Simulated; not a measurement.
LaSi from LDA upwards

The starting cell is an entry of the Crystallography Open Database (1967):

```
La Si
1.0
     8.38000    0.00000    0.00000
     0.00000    3.99000    0.00000
     0.00000    0.00000    6.02000
La Si
4 4
Cartesian
  1.5092 0.9975 0.6839
  2.6808 2.9925 3.6939
  5.6992 0.9975 2.3261
  6.8708 2.9925 5.3361
  0.2539 0.9975 3.6644
  3.9361 2.9925 0.6544
  4.4439 0.9975 5.3656
  8.1261 2.9925 2.3556
```

Atoms and cell were relaxed at zero pressure with plane-wave PAW DFT (one set of PAW datasets, made under PBE, for all functionals; 420 eV, r2SCAN 500 eV; 4×8×5 Γ-centred mesh, fermi-dirac occupations of width 0.100 eV; no spin polarisation, no spin-orbit coupling, no dispersion correction), keeping the symmetry (Pnma, No. 62).

Q: How do the functionals compare with each other and with the entry?

A: The relaxed conventional cells:

```
functional  a (Å)  b (Å)  c (Å)  volume (Å³/atom)  formation energy (eV/atom)
       LDA  8.300  3.933  5.938             24.24                      -0.753
    PBEsol  8.353  3.966  5.983             24.77                      -0.772
       PBE  8.452  4.016  6.058             25.70                      -0.737
    r2SCAN  8.495  4.014  6.071             25.88                      -0.796
 the entry  8.380  3.990  6.020             25.16                           –
```

LDA gives the smallest volume and r2SCAN the largest, 6.8 % more. Against the entry's volume: LDA -3.7 %, PBEsol -1.5 %, PBE +2.1 %, r2SCAN +2.8 %; PBEsol comes nearest. The formation energies span 0.06 eV an atom, lowest under r2SCAN.

Caveats: each relaxation keeps the start's symmetry, so a distorted cell may lie lower; computed cells are at 0 K with fixed nuclei, while the entry holds thermal expansion, often some tenths of a per cent in volume and more in soft crystals; formation energies are at zero smearing against the elements' usual phases under the same functional, gases as free molecules, uncorrected.

Time and hardware: 5 timed runs behind this (inputs of 8 atoms) needed 63 s to 2.7 min of wall time each (median 80 s), on 2 threads of Intel Xeon Platinum 8488C (Sapphire Rapids). Launch command: `dft run input.yaml --threads 2 --pin off --max-ram 5632MiB --backend cpu --events-out ev --progress --plain --runs-dir out`. The hosts were shared, so the times are rough. The program was a development build.
